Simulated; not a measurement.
Kick test of a cell of MgTe

It was relaxed at this level from a Materials Project cell.

Computed with DFT PBE, scalar-relativistic, plane waves, PAW. Settings: cutoff 420 eV, Γ-centred mesh 6×6×4 on the computed 4-atom cell, Gaussian smearing of 0.02 eV; no spin polarisation.

The cell below (4 atoms, space group P6_3/mmc (No. 194)) is relaxed within its symmetry.

```
CELL_PARAMETERS angstrom
4.23443 0.00000 0.00000
-2.11721 3.66712 0.00000
0.00000 0.00000 6.87847
ATOMIC_POSITIONS crystal
Mg 0.00000 0.00000 0.50000
Mg 0.00000 0.00000 0.00000
Te 0.33333 0.66667 0.25000
Te 0.66667 0.33333 0.75000
```

For the test a repeat of it with 8 atoms (edges 4.23, 6.88, 7.33 Å) was strained at random (σ = 1.5 % a component), the atoms were moved at random (σ = 0.10 Å), and all was relaxed again on a coarse 4×2×2 mesh (in the run’s order of axes) with 0.10 eV smearing, with no symmetry imposed.

Spin–orbit coupling, which can matter for Te, is left out.

**Question.** Is the structure stable against such a distortion?

**Answer.** It returns, within 1 meV/atom of the unmoved cell on that mesh and with the same symmetry when read at 0.1 Å (P-1 at 0.01 Å, so small strains and shifts remain). So it is stable against the distortions that fit this cell and that this random move excites. Modes that don't fit the cell aren't tested. Another cell of MgTe relaxed alike, in P6_3mc (a cell as deposited in COD), lies 50 meV/atom lower, so this cell isn't the stable form at this level.

Wall-clock times, where recorded: PBE single point (8 atoms), 6.2 s; PBE cell relaxation (3 runs, 4 to 8 atoms), 8.5 to 34 s each. They ran on one thread of Intel Xeon 6975P-C (Granite Rapids). Launch command: `dft run input.yaml --threads 1 --pin off --max-ram 2560MiB --backend cpu --events-out ev --progress --plain --runs-dir out`. The times give a sense of scale, and aren't a controlled comparison. The hosts were shared with other jobs. The program was a development build.
